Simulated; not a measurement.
The system is CaO2.

```
Ca O
1.0
    -1.64012    1.64012    3.35757
     1.64012   -1.64012    3.35757
     1.64012    1.64012   -3.35757
Ca O
1 2
Cartesian
  0.0000 0.0000 3.3576
  0.0000 0.0000 0.7524
  0.0000 0.0000 5.9627
```

The cell comes from a database or a generator and needn't be the stable form of this composition.

```yaml
Program: an electronic-structure code
Task: single point
Functional: PBE
Potentials_or_basis: built-in PAW
Cutoff: "420 eV (not typed: the program's choice for these potentials)"
k_mesh: 11 × 11 × 11
Occupations: fermi-dirac, width 0.05 eV
Spin: no spin polarisation
```

On this cell: pressure 2.6 GPa; largest force 0.071 eV/Å; band gap on the k mesh 2.93 eV, indirect (least direct gap 3.10 eV).

The same run follows on a disturbed copy (atoms moved at random, drawn with an rms of 0.05 Å):

```xyz
3
Lattice="-1.6401 1.6401 3.3576 1.6401 -1.6401 3.3576 1.6401 1.6401 -3.3576" Properties=species:S:1:pos:R:3 pbc="T T T"
Ca   -0.0226    0.0395    3.3703
O    -0.0160   -0.0020    0.7621
O     0.0066    0.0358    5.9371
```

**Question.** What changes?

**Answer.** The energy moves by +6.1 meV/atom; pressure 1.3 GPa; largest force 0.858 eV/Å; band gap on the k mesh 2.62 eV, indirect (least direct gap 2.76 eV).

Forces on the atoms (eV/Å):
```
Ca   0.062 -0.090 -0.028
O   -0.034  0.050 -0.828
O   -0.029  0.040  0.856
```

Stress tensor (GPa, compression positive):
```
 2.45 -0.01  0.12
-0.01  2.44  0.24
 0.12  0.24 -1.05
```

Caveats: odd divisions of the mesh miss points on the zone boundary, where band edges often lie, so the gap on the mesh can be too wide.

A k mesh can miss the band edges.

Of two timed runs behind this (PBE single point; inputs of 3 atoms), the shorter took 1.9 s of wall time and the longer 16 s, on 2 threads of Arm Neoverse V1. Launch command: `dft run input.yaml --threads 2 --pin off --max-ram 5120MiB --backend cpu --events-out ev --progress --plain --runs-dir out`. The hosts were shared, and the program was a development build.
